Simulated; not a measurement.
Before relaxation, (011) slab as cut from the bulk (ZrS2, P-3m1 (No. 164), (0 1 1) face):

```
CELL_PARAMETERS angstrom
3.62783 0.00000 0.00000
-1.81392 6.67175 0.00000
0.00000 0.00000 23.79449
ATOMIC_POSITIONS crystal
S 0.02212 0.04425 0.31520
Zr 0.38912 0.77824 0.32528
S 0.75612 0.51224 0.33535
S 0.41124 0.82249 0.43168
Zr 0.77824 0.55649 0.44176
S 0.14524 0.29049 0.45184
S 0.80037 0.60073 0.54816
Zr 0.16737 0.33473 0.55824
S 0.53437 0.06873 0.56832
S 0.18949 0.37898 0.66465
Zr 0.55649 0.11298 0.67472
S 0.92349 0.84697 0.68480
```

Computed with DFT PBEsol, scalar-relativistic, plane waves, PAW. Cutoff 420 eV; k points 8×4×1 on the computed 12-atom cell (Γ-centred); Gaussian smearing, width 0.05 eV; no spin polarisation. A dipole correction removes the field between periodic images along c.

All atoms are free. The cell is fixed. Force threshold 0.02 eV/Å.

```csv
step,E − E_final (eV),largest force (eV/Å)
1,0.786,1.822
2,0.167,0.467
3,0.037,0.363
4,0.037,0.312
5,0.037,0.363
6,0.037,0.312
7,0.006,0.064
8,0.006,0.130
9,0.001,0.045
10,0.000,0.017
```

Task: What is the final structure?

Result:
```xyz
12
Lattice="3.6278 0.0000 0.0000 -1.8139 6.6718 0.0000 0.0000 0.0000 23.7945" Properties=species:S:1:pos:R:3 pbc="T T T"
S     0.0000    0.1090    7.1293
Zr    0.0000    5.3517    7.9001
S     1.8139    3.4754    7.9698
S     0.0000    5.4887   10.3346
Zr    1.8139    3.6261   10.4559
S     0.0000    1.9056   10.7803
S     1.8139    4.0404   13.0142
Zr    0.0000    2.3199   13.3386
S     1.8139    0.4572   13.4599
S     0.0000    2.4706   15.8247
Zr    1.8139    0.5943   15.8943
S     1.8139    5.8370   16.6651
```

Wall times: PBEsol cell relaxation (3 atoms), 16 s on 2 threads of Arm Neoverse V1; PBEsol relaxation (12 atoms), 10 min on one thread (processor not recorded). This isn't a like-for-like benchmark. Some hosts were shared, and the program was a development build.
